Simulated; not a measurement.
Input of a run:

input.yaml

```yaml
crystal:
  lattice:
    - [3.536, 0.0, 0.0]
    - [-1.768, 3.0622658278, 0.0]
    - [0.0, 0.0, 6.004]
  atoms:
    - { symbol: Se, position: [0.6666666667, 0.3333333333, 0.7448] }
    - { symbol: Se, position: [0.3333333333, 0.6666666667, 0.2552] }
    - { symbol: Ti, position: [0.0, 0.0, 0.0] }
hamiltonian:
  xc: blyp
  pseudopotentials: { kind: paw }
  dispersion: d3bj
kpoints:
  mp_grid: { grid: [9, 9, 5] }
scf:
  occupations: { method: fermi_dirac, width: 0.05 }
output:
  forces: true
  stress: true
  write_density: true
  write_potential: true
  elf: true
  volumetric_format: npy
relax:
  f_tol: 0.01
  max_steps: 40
  cell: { stress_tol: 0.05 }
```

Potentials or basis: built-in PAW.

Command:

```bash
$ dft run input.yaml --threads 2 --pin off --max-ram 5632MiB --backend cpu --events-out ev --progress --plain --runs-dir out
```

Estimate the relaxed cell.

a = 3.508 Å, b = 3.508 Å, c = 5.764 Å, α = 90.00°, β = 90.00°, γ = 120.00°.

Predict the space group after relaxing (to 0.05 Å).

P-3m1 (No. 164).

What does it give for the band gap on the k mesh?

None (metal or under the smearing width).

Final structure:
```yaml
crystal:
  lattice:
    - [3.50807, 0.00000, 0.00000]
    - [-1.75403, 3.03807, 0.00000]
    - [0.00000, 0.00000, 5.76381]
  atoms:
    - { symbol: Se, position: [0.66667, 0.33333, 0.73266] }
    - { symbol: Se, position: [0.33333, 0.66667, 0.26734] }
    - { symbol: Ti, position: [0.00000, 0.00000, 0.00000] }
```

Run time: the BLYP+D3(BJ) cell relaxation behind this (3 atoms in its input) took 91 s of wall time on 2 threads of Intel Xeon at 2.5 GHz (Skylake/Cascade Lake), with a peak memory of 0.45 GiB. The host was shared, so the time is rough. The program was a development build.
